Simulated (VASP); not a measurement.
# SiO2 (P3_221) in VASP: further runs, part 2 of 3

VASP 6.6.1.

**3. Optical spectrum, LDA**

Input file INCAR:

```
SYSTEM = SiO2
PREC = Accurate
ENCUT = 520
EDIFF = 1E-6
ISMEAR = 0
SIGMA = 0.02
LREAL = .FALSE.
LASPH = .TRUE.
NELM = 100
ALGO = Normal
ISIF = 2
LWAVE = .FALSE.
LCHARG = .FALSE.
GGA = CA
LOPTICS = .TRUE.
NBANDS = 56
NEDOS = 2000
CSHIFT = 0.1
```

Input file KPOINTS:

```
regular mesh
0
G
  5 5 4
  0 0 0
```

Input file POSCAR:

```
SiO2
1.0
    4.9165578074      0.0000000000      0.0000000000
   -2.4582789037      4.2578639604      0.0000000000
    0.0000000000      0.0000000000      5.4316252501
Si O
3 6
Direct
    0.4687982300      0.0000000000      0.6666666667
    0.5312017700      0.5312017700      0.0000000000
    0.0000000000      0.4687982300      0.3333333333
    0.7314397900      0.1445383600      0.4521804000
    0.8554616400      0.5869014300      0.1188470667
    0.4130985700      0.2685602100      0.7855137333
    0.2685602100      0.4130985700      0.2144862667
    0.5869014300      0.8554616400      0.8811529333
    0.1445383600      0.7314397900      0.5478196000
```

Potentials or basis: VASP PAW LDA potentials, release 64 (Si, O).

Started as:

```bash
$ cat potpaw_LDA.64/Si/POTCAR potpaw_LDA.64/O/POTCAR > POTCAR
$ mpirun -np 1 vasp_std > vasp.out
```

OUTCAR:

```text
SYSTEM = SiO2
   PREC = Accurate
   ENCUT = 520
   EDIFF = 1E-6
   ISMEAR = 0
   LREAL = .FALSE.
   LASPH = .TRUE.
   NELM = 100
   ISIF = 2
   GGA = CA

 ion  position               nearest neighbor table
   1  0.469  0.000  0.667-   6 1.61   9 1.61   8 1.62   4 1.62   2 3.06   2 3.06   3 3.06   3 3.06

   2  0.531  0.531  0.000-   5 1.61   8 1.61   7 1.62   6 1.62   3 3.06   3 3.06   1 3.06   1 3.06

   3  0.000  0.469  0.333-   7 1.61   4 1.61   5 1.62   9 1.62   2 3.06   2 3.06   1 3.06   1 3.06

   4  0.731  0.145  0.452-   3 1.61   1 1.62
   5  0.855  0.587  0.119-   2 1.61   3 1.62
   6  0.413  0.269  0.786-   1 1.61   2 1.62
   7  0.269  0.413  0.214-   3 1.61   2 1.62
   8  0.587  0.855  0.881-   2 1.61   1 1.62
   9  0.145  0.731  0.548-   1 1.61   3 1.62

  LATTYP: Found a hexagonal cell.
 ALAT       =     4.9165578074
 C/A-ratio  =     1.1047617994

  Lattice vectors:

 A1 = (   4.9165578074,   0.0000000000,   0.0000000000)
 A2 = (  -2.4582789037,   4.2578639604,   0.0000000000)
[... 881 lines left out ...]
      3.24085      0.61542      2.45607        -0.017568      0.029333      0.002832
      2.76316      2.49895      0.64553        -0.016619     -0.029881      0.002832
      1.37083      1.14349      4.26662         0.034187      0.000548      0.002832
      0.30488      1.75892      1.16501        -0.016619      0.029881     -0.002832
      0.78257      3.64244      4.78609        -0.017568     -0.029333     -0.002832
     -1.08745      3.11437      2.97555         0.034187     -0.000548     -0.002832
 -----------------------------------------------------------------------------------
    total drift:                               -0.000002     -0.000003      0.000000

  FREE ENERGIE OF THE ION-ELECTRON SYSTEM (eV)
  ---------------------------------------------------
  free  energy   TOTEN  =       -77.9037624359 eV

  energy  without entropy=      -77.9037624359  energy(sigma->0) =      -77.90376244

 electrical conductivity sigma (Mega S m-1) (frequency dependency in vasprun.xml)
  --------------------------------------------------------------------------------------
       0.000       0.000       0.000
       0.000       0.000       0.000
       0.000       0.000       0.000

  frequency dependent IMAGINARY DIELECTRIC FUNCTION (independent particle, no local field effects) density-density
     E(ev)      X         Y         Z        XY        YZ        ZX
  --------------------------------------------------------------------------------------------------------------
     0.00000     0.00000     0.00000     0.00000     0.00000     0.00000     0.00000
     0.52092     0.00110     0.00110     0.00112    -0.00000    -0.00000     0.00000
     1.04183     0.00223     0.00223     0.00228    -0.00000    -0.00000     0.00000
     1.56275     0.00343     0.00343     0.00350    -0.00000    -0.00000     0.00000
     2.08367     0.00474     0.00474     0.00484    -0.00000    -0.00000     0.00000
     2.60459     0.00621     0.00621     0.00635    -0.00000    -0.00000    -0.00000
[... 92 lines left out ...]
    51.04991     0.00059     0.00059     0.00059    -0.00000    -0.00000     0.00000
    51.57083     0.00057     0.00057     0.00057    -0.00000    -0.00000     0.00000

  frequency dependent      REAL DIELECTRIC FUNCTION (independent particle, no local field effects) density-density
     E(ev)        X           Y           Z          XY          YZ          ZX
  --------------------------------------------------------------------------------------------------------------
     0.00000     2.50157     2.50157     2.51904    -0.00000    -0.00000     0.00000
     0.52092     2.50442     2.50442     2.52195    -0.00000    -0.00000    -0.00000
     1.04183     2.51306     2.51306     2.53078    -0.00000    -0.00000    -0.00000
     1.56275     2.52775     2.52775     2.54579    -0.00000    -0.00000    -0.00000
     2.08367     2.54894     2.54894     2.56746    -0.00000    -0.00000    -0.00000
     2.60459     2.57736     2.57736     2.59653    -0.00000    -0.00000    -0.00000
[... 92 lines left out ...]
    51.04991     0.86867     0.86867     0.86835     0.00000     0.00000     0.00000
    51.57083     0.87170     0.87170     0.87139     0.00000     0.00000     0.00000

  frequency dependent IMAGINARY DIELECTRIC FUNCTION (independent particle, no local field effects) current-current
     E(ev)      X         Y         Z        XY        YZ        ZX
  --------------------------------------------------------------------------------------------------------------
     0.00000    11.52957    11.52957    11.66373    -0.00000    -0.00000     0.00000
     0.52092     0.57867     0.57867     0.58542    -0.00000    -0.00000     0.00000
     1.04183     0.29267     0.29267     0.29612    -0.00000    -0.00000     0.00000
     1.56275     0.19894     0.19894     0.20132    -0.00000    -0.00000     0.00000
     2.08367     0.15340     0.15340     0.15529    -0.00000    -0.00000     0.00000
     2.60459     0.12732     0.12732     0.12894    -0.00000    -0.00000     0.00000
[... 92 lines left out ...]
    51.04991     0.00008     0.00008     0.00008     0.00000     0.00000     0.00000
    51.57083     0.00007     0.00007     0.00007     0.00000     0.00000     0.00000

  frequency dependent      REAL DIELECTRIC FUNCTION (independent particle, no local field effects) current-current
     E(ev)        X           Y           Z          XY          YZ          ZX
  --------------------------------------------------------------------------------------------------------------
     0.00000     2.50106     2.50106     2.51852    -0.00000    -0.00000    -0.00000
     0.52092     2.50390     2.50390     2.52143    -0.00000    -0.00000    -0.00000
     1.04183     2.51254     2.51254     2.53025    -0.00000    -0.00000    -0.00000
     1.56275     2.52721     2.52721     2.54525    -0.00000    -0.00000    -0.00000
     2.08367     2.54839     2.54839     2.56690    -0.00000    -0.00000    -0.00000
     2.60459     2.57678     2.57678     2.59594    -0.00000    -0.00000    -0.00000
[... 92 lines left out ...]
    51.04991     0.86867     0.86867     0.86836     0.00000     0.00000     0.00000
    51.57083     0.87170     0.87170     0.87139     0.00000     0.00000     0.00000
```

OSZICAR:

```text
N       E                     dE             d eps       ncg     rms          rms(c)
DAV:   1     0.199742702699E+03    0.19974E+03   -0.23116E+04  1912   0.794E+02
DAV:   2    -0.757981104540E+02   -0.27554E+03   -0.26516E+03  2352   0.214E+02
DAV:   3    -0.877039028511E+02   -0.11906E+02   -0.11809E+02  2296   0.405E+01
DAV:   4    -0.877931180711E+02   -0.89215E-01   -0.89202E-01  2216   0.387E+00
DAV:   5    -0.877939566743E+02   -0.83860E-03   -0.83860E-03  2272   0.347E-01    0.258E+01
DAV:   6    -0.781487077059E+02    0.96452E+01   -0.17922E+01  2104   0.191E+01    0.133E+01
DAV:   7    -0.780099836044E+02    0.13872E+00   -0.81544E-01  2184   0.324E+00    0.445E+00
DAV:   8    -0.779205925524E+02    0.89391E-01   -0.46866E-02  2288   0.107E+00    0.171E+00
DAV:   9    -0.779033441841E+02    0.17248E-01   -0.14993E-02  2264   0.595E-01    0.251E-01
DAV:  10    -0.779037446933E+02   -0.40051E-03   -0.50708E-04  2128   0.873E-02    0.622E-02
DAV:  11    -0.779037626454E+02   -0.17952E-04   -0.34610E-05  2304   0.289E-02    0.603E-03
DAV:  12    -0.779037624359E+02    0.20952E-06   -0.33586E-06  2232   0.734E-03
   1 F= -.77903762E+02 E0= -.77903762E+02  d E =-.167207E-12
 imaginary and real dielectric function
```

stdout:

```text
POSCAR found type information on POSCAR SiO
 POSCAR found :  2 types and       9 ions
 scaLAPACK will be used
 LDA part: xc-table for (Slater(with rela. corr.)+CA(PZ))
 , standard interpolation
 POSCAR, INCAR and KPOINTS ok, starting setup
 FFT: planning ... GRIDC
 FFT: planning ... GRID_SOFT
 FFT: planning ... GRID
 WAVECAR not read
 entering main loop
 optical routines
 imaginary and real dielectric function
 recalculating local potential from charge density
 direction            1
 direction            2
 direction            3
```

Wall time 70 s (1 thread of Intel Xeon Platinum 8375C at 2.90GHz (Ice Lake), shared host); peak memory 0.31 GiB.

Results:

| Property | Result |
| --- | --- |
| Free energy | -77.9038 eV |
| Pressure | -1.3 GPa |
| Largest force | 0.034 eV/Å |
| Band gap on the k mesh | 5.72 eV, indirect (least direct gap 6.03 eV) |

Forces on the atoms (eV/Å):
```
Si   0.019  0.000  0.000
Si  -0.010 -0.017  0.000
Si  -0.010  0.017  0.000
O   -0.018  0.029  0.003
O   -0.017 -0.030  0.003
O    0.034  0.001  0.003
O   -0.017  0.030 -0.003
O   -0.018 -0.029 -0.003
O    0.034 -0.001 -0.003
```

Dielectric function (mean over the directions given):
```
energy (eV)  real part  imaginary part
       0.31       2.51            0.00
       0.94       2.52            0.00
       1.64       2.54            0.00
       2.27       2.56            0.01
       2.97       2.61            0.01
       3.67       2.67            0.01
       4.30       2.74            0.01
       5.00       2.85            0.02
       5.70       3.01            0.03
       6.33       3.22            0.05
       7.03       3.66            0.16
       7.74       4.39            0.70
       8.36       3.90            1.19
       9.06       4.53            2.69
       9.77       3.28            3.51
      10.39       2.35            3.01
      11.10       1.89            2.40
      11.80       1.85            2.60
      12.42       1.55            2.56
      13.13       1.45            2.09
      13.83       1.56            2.44
      14.46       1.20            2.72
      15.16       0.84            2.79
      15.86       0.14            2.33
      16.49       0.21            2.23
      17.19       0.09            1.99
      17.89      -0.16            1.80
      18.52      -0.07            1.58
      19.22      -0.14            1.31
      19.93      -0.15            1.21
```

Caveat: spectra need much finer meshes, so this one isn't converged; independent-particle spectra lack excitons; an odd mesh through Γ misses points on the zone boundary, where band edges often lie.

(Continued in part 3 of 3.)
